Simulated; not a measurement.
How far is PAW off for NbRh3?

```
Nb Rh
1.0
     3.87893    0.00000    0.00000
     0.00000    3.87893    0.00000
     0.00000    0.00000    3.87893
Nb Rh
1 3
Cartesian
  0.0000 0.0000 0.0000
  0.0000 1.9395 1.9395
  1.9395 1.9395 0.0000
  1.9395 0.0000 1.9395
```

Atoms are numbered in the order listed.

Conventional cell: a = 3.879 Å, b = 3.879 Å, c = 3.879 Å, α = 90.00°, β = 90.00°, γ = 90.00°. Around Nb (atom 1) lie 12 Rh at 2.74 Å. Rh (atom 2) has 4 Nb at 2.74 Å and 8 Rh at 2.74 Å as nearest neighbours.

Structure from Materials Project entry mp-2449 (possibly hypothetical), not relaxed further.

Levels of theory: DFT, r2SCAN, PAW with the program's default frozen-core files, scalar-relativistic; DFT, r2SCAN, all-electron PAW with datasets made for the crystal, scalar-relativistic; DFT, r2SCAN, all-electron LAPW, scalar-relativistic.

For PAW: a Γ-centred 9×9×9 k mesh, Fermi–Dirac smearing of 0.03 eV, cutoff 500 eV, no spin polarisation; the PAW files were made with PBE, and the program remakes their frozen cores for this functional. The crystal-made all-electron datasets (AE datasets) take a cutoff of 260 eV at this cell. LAPW targets a basis error of 1 meV/atom. The runs share mesh, smearing and spin set-up. Plane-wave (PAW) pressures include the program's estimate of the Pulay term.

Stress and pressure are positive in compression.

No spin–orbit coupling: at heavy atoms the gradients can be off by tens of per cent for that reason.

In a metal, gradients converge slowly with the k mesh: the values move by tens of per cent from one mesh to another, at times in sign, so only the comparison on one mesh counts.

Levels count from the Fermi level.

| quantity | PAW | AE datasets | LAPW |
| --- | --- | --- | --- |
| pressure (GPa) | ? | -2.50 | -2.51 |
| highest filled level at Γ (eV) | -0.625 | -0.623 | -0.623 |
| lowest empty level at Γ (eV) | 0.460 | 0.461 | 0.461 |
| highest filled level at X (eV) | -0.299 | -0.298 | -0.297 |
| lowest empty level at X (eV) | 0.502 | 0.501 | 0.501 |
| highest filled level at R (eV) | -2.312 | -2.309 | -2.309 |
| lowest empty level at R (eV) | 0.571 | 0.572 | 0.572 |
| field gradient Vzz at Rh2 (10²¹ V/m²) | -2.33 | -2.47 | – |

Give the missing entry: row "pressure (GPa)", column "PAW".

-2.58.

Time and hardware: 3 timed runs behind this (inputs of 4 atoms) took 25 to 65 s of wall time each, on one thread (processor not recorded). Launch command: `dft run input.yaml --threads 1 --pin off --max-ram 3072MiB --backend cpu --events-out ev --progress --plain --runs-dir out`. The program was a development build.
